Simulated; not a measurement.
# Bi2Te2S: computed properties

The calculation used DFT PBE, scalar-relativistic, plane waves, PAW.

Plane waves to 420 eV, a k mesh through Γ of 9×9×9 on the computed 5-atom cell and Gaussian smearing (0.02 eV); no spin polarisation.

The structure is relaxed at this level of theory with its symmetry kept. Whether it is the stable form of this composition wasn't checked.

Symmetry: R-3m, No. 166, trigonal system. The conventional cell has a = 4.298 Å, b = 4.298 Å, c = 31.767 Å, α = 90.00°, β = 90.00°, γ = 120.00°. Around Bi (site symmetry 3m) lie 3 S at 3.04 Å and 3 Te at 3.06 Å. Te (site symmetry 3m) is surrounded by 3 Bi at 3.06 Å. Around S (site symmetry -3m) lie 6 Bi at 3.04 Å.

| Quantity | Value |
| --- | --- |
| Volume per atom | 33.87 Å³ |
| Formation energy from the elements' standard states (uncorrected) | -0.294 eV/atom |
| Kohn–Sham band gap | 0.60 eV, direct at Γ |
| Löwdin character of the top 1 eV of the valence band | Te 5p 59 %, S 3p 27 %, Bi 6p 8 % |
| Löwdin character of the lowest 1 eV of the conduction band | Bi 6p 54 %, Te 5p 32 % |
| Electron masses at the edge by Cartesian direction of the standard setting (m_e; degenerate bands sorted by energy; no spin-orbit coupling) | x: 0.080; y: 0.080; z: 0.24 |
| Hole masses at the edge by Cartesian direction of the standard setting (m_e; degenerate bands sorted by energy; no spin-orbit coupling) | x: 7.4; y: 7.3; z: 0.21 |
| Bader charges (e) | Bi (2 in the cell) 0.90, Te (2 in the cell) -0.42, S (1 in the cell) -0.96 |

Spin-orbit coupling is left out, which matters for the bands of heavy elements. Each cell of Bi2Te2S holds layers, and where no dispersion correction was added their binding is poorly described.

Time and hardware: 12 of the runs behind this (inputs of 2 to 32 atoms) took 10 s to 2.5 min of wall time each (median 2.1 min), on 1 to 10 threads of Arm Neoverse V1 or Intel Xeon Platinum 8259CL (Skylake/Cascade Lake), where recorded. Among them: PBE cell relaxation, 2 min on 4 threads; PBE single point, 2.2 min on one thread; PBE fixed-volume relaxation (5 runs), 2.2 to 2.5 min each on one thread. The times give a sense of scale, and aren't a controlled comparison. Some hosts were shared, so the times are rough. The program was a development build.
